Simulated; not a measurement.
Crystal: NbTe2.

```xyz
3
Lattice="3.7205 0.0000 0.0000 -1.8602 3.2220 0.0000 0.0000 0.0000 7.1483" Properties=species:S:1:pos:R:3 pbc="T T T"
Te    0.0000    2.1480    1.8183
Te    1.8602    1.0740    5.3300
Nb    0.0000    0.0000    0.0000
```

Measurements of this composition are mostly on another form, of space group No. 12.

Program: an electronic-structure code. Alike in all runs: potentials or basis all-electron LAPW, scalar-relativistic; no spin polarisation; cell as given; k mesh 8 × 8 × 4; smearing fermi-dirac 0.05 eV; basis error allowed 0.002 eV/atom.

**Question.** Order these runs on this cell by their pressure, lowest first.
A. level LDA; cutoff (eV) 217
B. level PBEsol+U; U Nb d U = 2 eV; cutoff (eV) 218
C. level r2SCAN; cutoff (eV) 218

**Answer.** A (-5.1 GPa), B (-3.1 GPa), C (-0.6 GPa).

Caveats: U is the effective U less J, on atomic orbitals that reach past the spheres (some runs); this functional lacks dispersion, which binds the layers, so the pressure and a relaxed spacing across them are unreliable (some runs); U without spin polarisation on a metal has little footing (some runs); the U is typed as a test and isn't derived for this compound (some runs).

Not every run made on this cell is shown here.

Cost: 3 timed runs behind this (inputs of 3 atoms) took 14 to 19 s of wall time each, on 2 threads of Arm Neoverse V2. For example: LDA band structure, 15 s; r2SCAN band structure, 19 s. This isn't a like-for-like benchmark. The hosts were shared with other jobs. The program was a development build.
